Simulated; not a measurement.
# InRh: the effect of functional

Crystal: InRh.

```xyz
2
Lattice="3.1308 0.0000 0.0000 0.0000 3.1308 0.0000 0.0000 0.0000 3.1308" Properties=species:S:1:pos:R:3 pbc="T T T"
In    1.5654    1.5654    1.5654
Rh    0.0000    0.0000    0.0000
```

The cell isn't the ideal one: volume scaled by 0.94.

Alike in all runs:

| Property | Result |
| --- | --- |
| Program | unnamed code |
| Task | single point |
| Potentials or basis | built-in PAW |
| k mesh | 8 × 8 × 8 |
| Occupations | fermi-dirac, width 0.05 eV |
| Spin | no spin polarisation |

Problem. One run gave: pressure 11.1 GPa. Which functional did it use?
A. LDA
B. PBEsol
C. r2SCAN

Solution. B.

```csv
functional,cutoff,pressure (GPa)
LDA,420 eV (not typed: the program's choice for these potentials),5.8
PBEsol,420 eV (not typed: the program's choice for these potentials),11.1
r2SCAN,500 eV (not typed: the program's choice for these potentials),14.1
```

Caveats: the PAW data sets come from PBE, with cores solved anew for the run's functional, which leaves a small shift of forces and pressure.

Runs at the PBE level aren't shown here.

Wall times with 2 atoms in the input: PBEsol single point, 3 s; LDA single point, 3.2 s; r2SCAN single point, 5.8 s. They ran on 2 threads of Intel Xeon at 2.5 GHz (Skylake/Cascade Lake). Each time covers all that its run computed. The hosts were shared, so the times are rough. The program was a development build.
